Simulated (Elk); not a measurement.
# KCl (Pm-3m) in Elk: settings compared

The runs below take KCl through band structure, with LDA, PBEsol, TB-mBJ.

Everything below comes from runs of Elk 11.2.3 (patched build). Logs are shortened: lines on timing, memory, paths and dates and some standing lists are left out, and cuts for length are marked.

## (1) The structure

Symmetry: Pm-3m, No. 221, cubic system. The conventional cell has a = 3.839 Å, b = 3.839 Å, c = 3.839 Å, α = 90.00°, β = 90.00°, γ = 90.00°. Around K (site symmetry m-3m) lie 8 Cl at 3.32 Å. Around Cl (site symmetry m-3m) lie 8 K at 3.32 Å.

Measurements of this composition are mostly on another form, of space group No. 225.

## (2) Band structure, LDA

The input, elk.in:

```
tasks
  0
  21

xctype
  3

rgkmax
  8.0

gmaxvr
  14.0

lmaxapw
  9

lmaxo
  8

nrmtscf
  1.5

nempty
  8

epspot
  1e-06

epsengy
  1e-05

maxscl
  120

stype
  3

swidth
  0.001837466

tforce
  .true.

plot1d
  6 80
  0.0 0.0 0.0
  0.0 0.5 0.0
  0.5 0.5 0.0
  0.0 0.0 0.0
  0.5 0.5 0.5
  0.0 0.5 0.0

sppath
  './'

avec
  7.25502897876 0.00000000000 0.00000000000
  0.00000000000 7.25502897876 0.00000000000
  0.00000000000 0.00000000000 7.25502897876

atoms
  2
  'K.in'
  1
  0.0000000000 0.0000000000 0.0000000000   0.000 0.000 0.000
  'Cl.in'
  1
  0.5000000000 0.5000000000 0.5000000000   0.000 0.000 0.000

ngridk
  7 7 7
```

The input, K.in:

```
 'K'                                        : spsymb
 'potassium'                                : spname
  -19.0000                                  : spzn
   71271.84090                              : spmass
  0.458831E-06    2.4000    60.4167    500    : rminsp, rmt, rmaxsp, nrmt
   8                                        : nstsp
   1   0   1   2.00000  T                   : nsp, lsp, ksp, occsp, spcore
   2   0   1   2.00000  T
   2   1   1   2.00000  T
   2   1   2   4.00000  T
   3   0   1   2.00000  F
   3   1   1   2.00000  F
   3   1   2   4.00000  F
   4   0   1   1.00000  F
   1                                        : apword
    0.1500   0  F                           : apwe0, apwdm, apwve
   0                                        : nlx
  5    : nlorb
   0   2                                    : lorbl, lorbord
    0.1500   0  F                           : lorbe0, lorbdm, lorbve
    0.1500   1  F
   1   2                                    : lorbl, lorbord
    0.1500   0  F                           : lorbe0, lorbdm, lorbve
    0.1500   1  F
   0   2                                    : lorbl, lorbord
    0.1500   0  F                           : lorbe0, lorbdm, lorbve
   -1.2928   0  T
   1   2                                    : lorbl, lorbord
    0.1500   0  F                           : lorbe0, lorbdm, lorbve
   -0.6889   0  T
   2   2
    0.3000   0  F
    0.3000   1  F
```

The input, Cl.in:

```
 'Cl'                                       : spsymb
 'chlorine'                                 : spname
  -17.0000                                  : spzn
   64626.86550                              : spmass
  0.485071E-06    2.2000    34.3879    400    : rminsp, rmt, rmaxsp, nrmt
   7                                        : nstsp
   1   0   1   2.00000  T                   : nsp, lsp, ksp, occsp, spcore
   2   0   1   2.00000  T
   2   1   1   2.00000  T
   2   1   2   4.00000  T
   3   0   1   2.00000  F
   3   1   1   2.00000  F
   3   1   2   3.00000  F
   1                                        : apword
    0.1500   0  F                           : apwe0, apwdm, apwve
   0                                        : nlx
  4    : nlorb
   0   2                                    : lorbl, lorbord
    0.1500   0  F                           : lorbe0, lorbdm, lorbve
    0.1500   1  F
   1   2                                    : lorbl, lorbord
    0.1500   0  F                           : lorbe0, lorbdm, lorbve
    0.1500   1  F
   0   2                                    : lorbl, lorbord
    0.1500   0  F                           : lorbe0, lorbdm, lorbve
   -0.7601   0  T
   2   2
    0.3000   0  F
    0.3000   1  F
```

Potentials or basis: APW+lo.

On the command line:

```console
$ OMP_NUM_THREADS=2 elk
```

INFO.OUT:

```text
┌─────────────────────────┐
│ Elk code version 11.2.3 │
└─────────────────────────┘

All units are atomic (Hartree, Bohr, etc.)

┌─────────────────────────────────────────────────┐
│ Ground-state run starting from atomic densities │
└─────────────────────────────────────────────────┘

Lattice vectors :
   7.255028979       0.000000000       0.000000000
   0.000000000       7.255028979       0.000000000
   0.000000000       0.000000000       7.255028979

Reciprocal lattice vectors :
  0.8660455149       0.000000000       0.000000000
   0.000000000      0.8660455149       0.000000000
   0.000000000       0.000000000      0.8660455149

Unit cell volume      :    381.8716823
Brillouin zone volume :   0.6495643038

Muffin-tin inner radius fraction :   0.1000000000E-01

Nuclei treated as point charges

Species : 1 (K)
 parameters loaded from : K.in
 name : potassium
 nuclear charge    :   -19.00000000
 electronic charge :    19.00000000
 atomic mass :    71271.84090
 muffin-tin radius :    2.400000000
 number of radial points in muffin-tin :    749
 inner part over the whole radius :   0.9995722189E-02
 number on inner part of muffin-tin    :    532
 approximate nuclear radius :   0.6514746337E-04
 number of mesh points to nuclear radius :    254
 atomic positions (lattice), magnetic fields (Cartesian) :
  1 :   0.00000000  0.00000000  0.00000000    0.00000000  0.00000000  0.00000000

Species : 2 (Cl)
 parameters loaded from : Cl.in
 name : chlorine
 nuclear charge    :   -17.00000000
 electronic charge :    17.00000000
 atomic mass :    64626.86550
 muffin-tin radius :    2.200000000
 number of radial points in muffin-tin :    597
 inner part over the whole radius :   0.9857156709E-02
 number on inner part of muffin-tin    :    422
 approximate nuclear radius :   0.6305718926E-04
 number of mesh points to nuclear radius :    201
 atomic positions (lattice), magnetic fields (Cartesian) :
  1 :   0.50000000  0.50000000  0.50000000    0.00000000  0.00000000  0.00000000

Total number of atoms per unit cell :    2
Total muffin-tin volume :    102.5080739
 ratio of muffin-tin to unit cell volume :   0.2684359135

Spin treatment :
 spin-unpolarised

Number of Bravais lattice symmetries :   48
Number of crystal symmetries         :   48
Crystal has inversion symmetry
Real symmetric eigensolver will be used

k-point grid :      7     7     7
k-point offset :    0.000000000       0.000000000       0.000000000
k-point set is reduced with full crystal symmetry group
Total number of k-points :       20

Muffin-tin radius times maximum |G+k| :    8.000000000
 using average radius
Maximum |G+k| for APW functions       :    3.478260870
Maximum (1/2)|G+k|²                   :    6.049149338
Maximum |G| for potential and density :    14.00000000
Constant for pseudocharge density :    8
 order of it for each species :   15  15
 order of it for pair densities of each species (exact exchange by exxq0 0: 17) :   14  12
Radial integration step length :    1

G-vector grid sizes :     35    35    35
Number of G-vectors :    17773

Maximum angular momentum used for
 APW functions            :    9
 outer part of muffin-tin :    8
 inner part of muffin-tin :    2

Total nuclear charge    :   -36.00000000
Total core charge       :    20.00000000
Total valence charge    :    16.00000000
Total excess charge     :    0.000000000
Total electronic charge :    36.00000000

Effective Wigner radius, rₛ :    1.363040567

Number of empty states         :     16
Total number of valence states :     25
Total number of core states    :     20

Third-order local-orbitals added for an l without core states : T
Total number of local-orbitals :     33

Exchange-correlation functional :      3     0     0
 Perdew-Wang/Ceperley-Alder, Phys. Rev. B 45, 13244 (1992)
 gradient requirement :    0
 local density approximation (LDA)

Smearing type :    3
[... 16 lines left out ...]

Energies :
 Fermi                       :    -0.84417649650583E-01
 sum of occupied eigenvalues :     -610.63871796931
 electron kinetic            :      1066.5248556465
 core electron kinetic       :      1011.6860720609
 Coulomb                     :     -2068.9124379017
 Coulomb potential           :     -1595.7569280802
 nuclear-nuclear             :     -162.80389812337
 electron-nuclear            :     -2219.4714382561
 Madelung                    :     -1271.0339738616
 xc potential                :     -81.406645535603
 exchange                    :     -55.967581063892
 correlation                 :     -2.8533453076682
 electron entropic           :    -0.42879466825458E-11
 total energy                :     -1061.2085086268

Density of states at Fermi energy :   0.5441440852E-07
 (states/Hartree/unit cell)

Estimated indirect band gap :   0.1950546918
 from k-point 10 to k-point 1
Estimated direct band gap   :   0.2005009190
 at k-point 1

Charges :
 core                        :    20.00000000
 valence                     :    16.00000000
 interstitial                :    2.649765632
 muffin-tins (core leakage)
  species : 1 (K)
   atom 1                    :    17.52266732     ( -0.6255673135E-06)
  species : 2 (Cl)
   atom 1                    :    15.82756704     (  0.1405919433E-04)
 total in muffin-tins        :    33.35023437
 total calculated charge     :    35.99999446
 total charge                :    36.00000000
 error                       :   0.5535699501E-05

┌─────────────────┐
│ Loop number : 2 │
└─────────────────┘

Energies :
 Fermi                       :    -0.82951751484617E-01
 sum of occupied eigenvalues :     -610.60438794570
 electron kinetic            :      1066.1624915603
 core electron kinetic       :      1011.4667610084
 Coulomb                     :     -2068.9049022418
 Coulomb potential           :     -1595.7630222858
 nuclear-nuclear             :     -162.80389812337
 electron-nuclear            :     -2219.4499687463
 Madelung                    :     -1271.0233910989
 xc potential                :     -81.003857220198
 exchange                    :     -55.966366025284
 correlation                 :     -2.8532814542582
 electron entropic           :    -0.42866552617840E-11
 total energy                :     -1061.5620581611

Density of states at Fermi energy :   0.5441340078E-07
 (states/Hartree/unit cell)

Estimated indirect band gap :   0.1944190369
 from k-point 10 to k-point 1
Estimated direct band gap   :   0.1998921212
 at k-point 1

Charges :
 core                        :    20.00000000
 valence                     :    16.00000000
 interstitial                :    2.652564804
 muffin-tins (core leakage)
  species : 1 (K)
   atom 1                    :    17.52342152     ( -0.6256036578E-06)
  species : 2 (Cl)
   atom 1                    :    15.82401368     (  0.1406579036E-04)
 total in muffin-tins        :    33.34743520
 total calculated charge     :    35.99999446
 total charge                :    36.00000000
 error                       :   0.5541879851E-05

RMS change in Kohn-Sham potential (target) :   0.9643588935E-01 (  0.1000000000E-05)
Absolute change in total energy (target)   :   0.3535495343     (  0.1000000000E-04)

[... 12 loops left out; their totals and residuals stand in TOTENERGY.OUT and RMSDVS.OUT ...]

┌──────────────────┐
│ Loop number : 15 │
└──────────────────┘

Energies :
 Fermi                       :     0.40630305794522E-01
 sum of occupied eigenvalues :     -607.35438429915
 electron kinetic            :      1066.4650891696
 core electron kinetic       :      1011.7537362668
 Coulomb                     :     -2068.6491168099
 Coulomb potential           :     -1596.1196854441
 nuclear-nuclear             :     -162.80389812337
 electron-nuclear            :     -2218.5725756190
 Madelung                    :     -1270.5892740878
 xc potential                :     -77.699788024663
 exchange                    :     -55.911647350557
 correlation                 :     -2.8501470323408
 electron entropic           :    -0.42200923543557E-11
 total energy                :     -1060.9458220232

Density of states at Fermi energy :   0.5441370022E-07
 (states/Hartree/unit cell)

Estimated indirect band gap :   0.1613733134
 from k-point 10 to k-point 1
Estimated direct band gap   :   0.1682962456
 at k-point 1

Charges :
 core                        :    20.00000000
 valence                     :    16.00000000
 interstitial                :    2.799071139
 muffin-tins (core leakage)
  species : 1 (K)
   atom 1                    :    17.56689955     ( -0.6270702588E-06)
  species : 2 (Cl)
   atom 1                    :    15.63402932     (  0.1401660561E-04)
 total in muffin-tins        :    33.20092886
 total calculated charge     :    35.99999440
 total charge                :    36.00000000
 error                       :   0.5597344796E-05

RMS change in Kohn-Sham potential (target) :   0.1998583774E-07 (  0.1000000000E-05)
Absolute change in total energy (target)   :   0.9860787259E-05 (  0.1000000000E-04)

Convergence targets achieved

┌──────────────────┐
│ Loop number : 16 │
└──────────────────┘

Energies :
 Fermi                       :     0.40630293559058E-01
 sum of occupied eigenvalues :     -607.35438487103
 electron kinetic            :      1066.4650887400
 core electron kinetic       :      1011.7537360544
 Coulomb                     :     -2068.6491168237
 Coulomb potential           :     -1596.1196854288
 nuclear-nuclear             :     -162.80389812337
 electron-nuclear            :     -2218.5725756958
 Madelung                    :     -1270.5892741093
 xc potential                :     -77.699788182240
 exchange                    :     -55.911647358126
 correlation                 :     -2.8501470328414
 electron entropic           :    -0.42200937349150E-11
 total energy                :     -1060.9458224747

Density of states at Fermi energy :   0.5441370018E-07
 (states/Hartree/unit cell)

Estimated indirect band gap :   0.1613733202
 from k-point 10 to k-point 1
Estimated direct band gap   :   0.1682962521
 at k-point 1

Charges :
 core                        :    20.00000000
 valence                     :    16.00000000
 interstitial                :    2.799071122
 muffin-tins (core leakage)
  species : 1 (K)
   atom 1                    :    17.56689954     ( -0.6270714898E-06)
  species : 2 (Cl)
   atom 1                    :    15.63402934     (  0.1401660645E-04)
 total in muffin-tins        :    33.20092888
 total calculated charge     :    35.99999440
 total charge                :    36.00000000
 error                       :   0.5597343886E-05

┌──────────────────────────────┐
│ Self-consistent loop stopped │
└──────────────────────────────┘

Wrote STATE.OUT

Forces :
 species :    1 (K)
  atom :    1
   Hellmann-Feynman          :    -0.00000000    0.00000000    0.00000000
   IBS                       :     0.00000000   -0.00000000    0.00000000
   total force               :     0.00000000   -0.00000000    0.00000000
   total magnitude           :     0.00000000
 species :    2 (Cl)
  atom :    1
   Hellmann-Feynman          :     0.00000000    0.00000000    0.00000000
   IBS                       :    -0.00000000    0.00000000    0.00000000
   total force               :    -0.00000000    0.00000000    0.00000000
   total magnitude           :     0.00000000
```

Wall time 9.3 s (2 threads of Arm Neoverse V2, shared host); peak memory 0.09 GiB.

What came out:

* Free energy: -28869.8066 eV
* Band gap on the k mesh: 4.39 eV, indirect (least direct gap 4.58 eV)
* Band gap along the path: 4.37 eV, indirect (least direct gap 4.58 eV)

Levels at the corners of the path, in eV from the valence-band top:
```csv
point,band 5,band 6,band 7,band 8,band 9,band 10,band 11,band 12
Γ,-11.29,-0.21,-0.21,-0.21,4.37,6.25,6.25,10.42
X,-11.16,-1.84,-0.22,-0.22,7.31,7.61,7.91,9.79
M,-11.24,-1.23,-1.23,0.00,5.81,6.98,8.69,8.69
Γ,-11.29,-0.21,-0.21,-0.21,4.37,6.25,6.25,10.42
R,-11.48,-1.36,-1.36,-1.36,8.41,8.41,8.41,9.64
X,-11.16,-1.84,-0.22,-0.22,7.31,7.61,7.91,9.79
```

## (3) Band structure, PBEsol

Edit elk.in of step 2 so:

```diff
@@ -5,3 +5,3 @@
 xctype
-  3
+  22
```

K.in is that of step 2.

Cl.in is that of step 2.

Potentials or basis: APW+lo.

On the command line:

```console
$ OMP_NUM_THREADS=2 elk
```

Run time: 9.6 s. Hardware: 2 threads of Arm Neoverse V2, shared host; peak memory 0.09 GiB.

Results (log left out):

| Property | Result |
| --- | --- |
| Free energy | -28906.1377 eV |
| Band gap on the k mesh | 4.66 eV, indirect (least direct gap 4.85 eV) |
| Band gap along the path | 4.64 eV, indirect (least direct gap 4.85 eV) |

Levels at the corners of the path, in eV from the valence-band top:
```tsv
point	band 6	band 7	band 8	band 9	band 10	band 11
Γ	-0.21	-0.21	-0.21	4.64	6.46	6.46
X	-1.79	-0.21	-0.21	7.53	7.84	8.14
M	-1.21	-1.21	0.00	6.06	7.16	8.85
Γ	-0.21	-0.21	-0.21	4.64	6.46	6.46
R	-1.34	-1.34	-1.34	8.63	8.63	8.63
X	-1.79	-0.21	-0.21	7.53	7.84	8.14
```

 A hybrid or GW would open this gap; PBEsol tends to underestimate it.

## (4) Band structure, TB-mBJ

Edit elk.in of step 3 so:

```diff
@@ -5,3 +5,3 @@
 xctype
-  22
+  100 208 12
 
@@ -25,5 +25,2 @@
 
-epspot
-  1e-06
-
 epsengy
@@ -40,3 +37,9 @@
 
-tforce
+mixtype
+  1
+
+beta0
+  0.15
+
+metagga
   .true.
```

K.in is that of step 3.

Cl.in is that of step 3.

On the command line:

```console
$ OMP_NUM_THREADS=2 elk
```

Wall time 35 s (2 threads of Arm Neoverse V2, shared host); peak memory 0.16 GiB.

Results (log left out):

```yaml
Band_gap_on_the_k_mesh: 7.71 eV, indirect (least direct gap 7.85 eV)
Band_gap_along_the_path: 7.70 eV, indirect (least direct gap 7.85 eV)
```

Levels at the corners of the path, in eV from the valence-band top:
```tsv
point	band 5	band 6	band 7	band 8	band 9	band 10	band 11	band 12
Γ	-11.70	-0.15	-0.15	-0.15	7.70	8.63	8.63	11.45
X	-11.55	-1.28	-0.15	-0.15	9.96	10.13	10.52	11.52
M	-11.66	-0.95	-0.95	0.00	8.58	9.06	10.20	10.20
Γ	-11.70	-0.15	-0.15	-0.15	7.70	8.63	8.63	11.45
R	-11.80	-1.01	-1.01	-1.01	10.94	10.94	10.94	11.12
X	-11.55	-1.28	-0.15	-0.15	9.96	10.13	10.52	11.52
```

Caveat: this is a model potential without an energy functional, so only levels have meaning.

## (5) The runs side by side

```csv
level,epspot,tforce,mixtype,beta0,metagga,gap on the mesh (eV)
LDA,1e-06,yes,-,-,-,4.39
PBEsol,1e-06,yes,-,-,-,4.66
TB-mBJ,-,-,1,0.15,yes,7.71
```

Alike in all rows: task band structure; potentials or basis APW+lo; no spin polarisation; cell as given; k mesh 7 × 7 × 7; smearing fermi-dirac 0.05 eV; rgkmax 8.

On the cell as given the gap runs from 4.37 eV (LDA) to 7.70 eV (TB-mBJ).

Caveats: this is a model potential without an energy functional, so only levels have meaning (some runs).

Compare energies only between runs with the same functional and basis.
